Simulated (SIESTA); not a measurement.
Fe2O3 (Hematite) under changes of volume

One of the cells (10.091 Å³/atom); the others are scaled copies at fixed shape and fractional positions:

```
Fe O
1.0
     2.51900    1.45435    4.59067
    -2.51900    1.45435    4.59067
     0.00000   -2.90869    4.59067
Fe O
4 6
Direct
  0.35530 0.35530 0.35530
  0.14470 0.14470 0.14470
  0.64470 0.64470 0.64470
  0.85530 0.85530 0.85530
  0.55590 0.25000 0.94410
  0.25000 0.94410 0.55590
  0.94410 0.55590 0.25000
  0.44410 0.75000 0.05590
  0.75000 0.05590 0.44410
  0.05590 0.44410 0.75000
```

```yaml
Program: SIESTA 5.4.2
Functional: BP86
Potentials_or_basis: PseudoDojo 0.4 standard (PBE files)
Basis: DZP (energy shift 0.002 Ry)
Grid_cutoff: 800 Ry
Energy_shift: 0.002 Ry
k_mesh: 5 × 5 × 5
Occupations: fermi-dirac, width 0.05 eV
Spin: collinear spin, ferromagnetic start
Starting_moments: "[3.0, 3.0, 3.0, 3.0, 0.0, 0.0, 0.0, 0.0, 0.0, 0.0] μB"
```

```tsv
volume (Å³/atom)	energy over the lowest point (meV/atom)	pressure (GPa)	moment (μB per cell)	largest force (eV/Å)
9.485	0.49	0.4	10.14	1.234
9.687	0.00	-0.2	11.68	1.057
9.889	1.46	-0.9	13.06	0.914
10.091	?	?	?	?
10.293	5.48	-3.6	15.14	0.646
10.494	11.23	-5.6	15.77	0.526
10.696	19.36	-7.4	16.33	0.414
```

**Question.** What does the run at 10.091 Å³/atom give?

**Answer.** Energy over the lowest point 2.56 meV/atom; pressure -1.7 GPa; moment 14.38 μB per cell; largest force 0.759 eV/Å.

Worked out: A Birch-Murnaghan fit of order 3 (a polynomial in V^(-2/3)) to the other rows has no minimum within the range. It gives 2.46 meV/atom at 10.091 Å³/atom, against the run's 2.56, and -dE/dV = -1.8 GPa, against -1.7. A parabola through the other rows of the moment, of slope 5.1 μB per Å³/atom there, gives 14.19 μB, against the run's 14.38.

Energies are extrapolated to zero smearing.

Caveats: semicore shells carry a single zeta, which can move pressures by several GPa and volumes by a few percent; the potentials were made for another functional, which shifts forces and pressure; the basis of atomic orbitals isn't converged, which shifts pressures, moduli and gaps; only a ferromagnetic start was run, and an antiferromagnetic order may lie lower in energy.

Timing: 7 timed runs behind this (BP86 single point; inputs of 10 atoms) took 6.2 to 11 min of wall time each (median 6.8 min), on one thread of Arm Neoverse V1. Launch command of the longest: `siesta < Fe2O3.fdf > Fe2O3.out 2>&1`. The hosts were shared, so the times are rough.
